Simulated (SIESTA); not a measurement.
The system is AlGaP2.

```
Ga P Al
1.0
     3.86549    0.00000    0.00000
     0.00000    3.86549    0.00000
     0.00000    0.00000    5.45561
Ga P Al
1 2 1
Direct
  0.00000 0.00000 0.00000
  0.50000 0.00000 0.74961
  0.00000 0.50000 0.25039
  0.50000 0.50000 0.50000
```

The cell comes from a database or a generator and needn't be the stable form of this composition.

Base run:

| Item | Value |
| --- | --- |
| Program | SIESTA 5.4.2 |
| Functional | PBEsol |
| Potentials or basis | PseudoDojo 0.4 standard (PBEsol files) |
| Basis | DZP (energy shift 0.003 Ry; two zetas on semicore shells) |
| Grid cutoff | 800 Ry |
| Energy shift | 0.003 Ry |
| k mesh | 7 × 7 × 5 |
| Occupations | fermi-dirac, width 0.05 eV |
| Spin | no spin polarisation |

Its results: band gap on the k mesh 1.50 eV, indirect (least direct gap 1.56 eV); pressure 0.4 GPa; largest force 0.047 eV/Å.

The run is repeated on the same cell with these changes: functional from PBEsol to LDA; potentials or basis from PseudoDojo 0.4 standard (PBEsol files) to PseudoDojo 0.4 standard (LDA files). What comes out?

Band gap on the k mesh 1.49 eV, indirect (least direct gap 1.56 eV); pressure -1.7 GPa; largest force 0.068 eV/Å.

Caveats: the basis of atomic orbitals isn't converged, which shifts pressures, moduli and gaps.

A k mesh can miss the band edges.

Wall times with 4 atoms in the input: LDA band structure, 2.4 min; PBEsol band structure, 2.6 min. They ran on one thread of Arm Neoverse V2. Launch command of the longer: `siesta AlGaP2.fdf > AlGaP2.out 2>&1`. This isn't a like-for-like benchmark. The hosts were shared with other jobs, which can slow a run.
